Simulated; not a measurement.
# What strain does to BaBiO₂Cl (I4mm)

A 5-atom cell of BaBiO₂Cl (I4mm) from a materials database, relaxed with r2SCAN+rVV10. The symmetry is I4mm (No. 107, tetragonal); conventional cell a = 4.008 Å, c = 13.133 Å, 21.10 Å³ an atom. Ba is surrounded by 4 O at 2.59 Å and 4 Cl at 3.27 Å; Bi is surrounded by 4 O at 2.22 Å; Cl is surrounded by 4 Ba at 3.27 Å; O is surrounded by 2 Bi at 2.22 Å and 2 Ba at 2.59 Å.

The axes x, y and z are those of this cell:
```
Ba Bi Cl O
1.0
    -2.00415    2.00415    6.56672
     2.00415   -2.00415    6.56672
     2.00415    2.00415   -6.56672
Ba Bi Cl O
1 1 1 2
Direct
  0.86467 0.86467 0.00000
  0.16687 0.16687 0.00000
  0.48879 0.48879 0.00000
  0.73983 0.23983 0.50000
  0.23983 0.73983 0.50000
```

Unstrained: The PBE gap is indirect, 1.809 eV (k = (0.240, 0.240, 0.260) to M), below the direct gap of 2.427 eV at M. r2SCAN gives an indirect gap of 2.223 eV, from X to M; the least direct gap is 2.837 eV at M. The HSE06 gap is indirect, 2.995 eV (Γ–S₀ (0.61 of the way from Γ) to M), below the direct gap of 3.662 eV at M. Meshes: PBE 10×10×10, r2SCAN 10×10×10, HSE06 6×6×6. Strains are changes of length per length. After each strain the atoms were relaxed again with r2SCAN+rVV10 within the symmetry that the strain leaves, so tilts or polar shifts that break it weren't tested; points keep the names that they have in the unstrained zone. Calculated for a static, non-magnetic cell.

Changes of the least gap in eV (an overlap counts as a negative gap):
```
                            strain  volume change (%)  space group     PBE  r2SCAN  HSE06
          uniaxial -0.42 % along y               -0.4         Imm2  +0.005  +0.009      –
          uniaxial -2.56 % along x               -2.6         Imm2  +0.046  +0.068      –
biaxial -5.24 % in x and y, z held              -10.2         I4mm  +0.231  +0.311      –
```

Uniaxial -0.42 % along y, other directions held. r2SCAN: the gap goes from 2.223 to 2.232 eV (+0.009 eV). Stress change with PBE, compression positive: xx +0.21, yy +0.43, zz +0.09 GPa.

Uniaxial -2.56 % along x, other directions held. r2SCAN: the gap goes from 2.223 to 2.291 eV (+0.068 eV); the edges move from X → M to P → M [(1/2, 1/2, -1/2)]. Stress change with PBE, compression positive: xx +2.74, yy +1.40, zz +0.64 GPa.

Biaxial -5.24 % in x and y, z held. r2SCAN: the gap goes from 2.223 to 2.534 eV (+0.311 eV); the edges go from X → M to X → Γ–M (0.59). Stress change with PBE, compression positive: xx +10.44, yy +10.44, zz +3.54 GPa.

Spin-orbit coupling is left out; in compounds of Pb, Bi, Tl or Hg it can lower a gap by up to about 1 eV, split its edges or invert the bands.

Where an edge lies off the special points, it is a point of the mesh or the k point where a search put PBE's edge or least direct gap, reused for the other functionals, whose own edges may lie a little apart.

Coordinates of k points refer to the reciprocal vectors of the primitive cell of the runs.

Wall time of the runs with 5 atoms in the input: PBE single point (4 runs), 8.8 to 15 s each; r2SCAN single point (4 runs), 19 to 29 s each; HSE06 single point, 5.4 min. They ran on 4 threads of Intel Xeon Platinum 8259CL (Skylake/Cascade Lake). Launch command: `dft run input.yaml --threads 4 --pin off --max-ram 4608MiB --backend cpu --events-out ev --progress --plain --runs-dir out`. The times give a sense of scale, and aren't a controlled comparison. The hosts were shared, and the program was a development build.
